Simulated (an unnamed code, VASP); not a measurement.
BaO in VASP and in the unnamed code

```
Ba O
1.0
     4.58160    0.00000    0.00000
    -2.29080    3.96778    0.00000
     0.00000    0.00000    5.78750
Ba O
2 2
Direct
  0.66667 0.33333 0.43757
  0.33333 0.66667 0.93757
  0.66667 0.33333 0.93743
  0.33333 0.66667 0.43743
```

Alike in both runs: task single point; functional LDA; k mesh 9 × 9 × 6; occupations gaussian, width 0.05 eV; no spin polarisation.

|  | VASP | unnamed code |
| --- | --- | --- |
| version | VASP 6.6.1 | unnamed code |
| potentials or method | VASP PAW LDA potentials, release 64 (Ba_sv, O) | scalar-relativistic, plane waves, PAW |
| plane-wave cutoff (eV) | 520 | 520 |
| valence electrons in the cell | 32 | 32 |

The unnamed code gave:

```
gap on the k mesh at the Fermi level (eV)       : 1.98
least direct gap on the mesh (eV)               : 2.12
pressure (GPa)                                  : -6.2
largest component of the traceless stress (GPa) : 0.83
```

What did VASP give for the same quantities?

gap on the k mesh at the Fermi level (eV): 2.00; least direct gap on the mesh (eV): 2.14; pressure (GPa): -4.9; largest component of the traceless stress (GPa): 1.20.

Caveats: spin-orbit coupling is left out, which moves the levels of the heavy elements; an odd mesh through Γ misses points on the zone boundary, where band edges often lie.

Run times:

- unnamed code: 13 s of wall time on 1 thread of an Arm Neoverse V1, started by `dft run input.yaml --threads 1 --pin off --max-ram 2048MiB --backend cpu --events-out ev --progress --plain --runs-dir out`.

Each run was timed once on a host shared with other jobs, which can slow it. A run may also have computed things that aren't shown. The unnamed code was a development build.
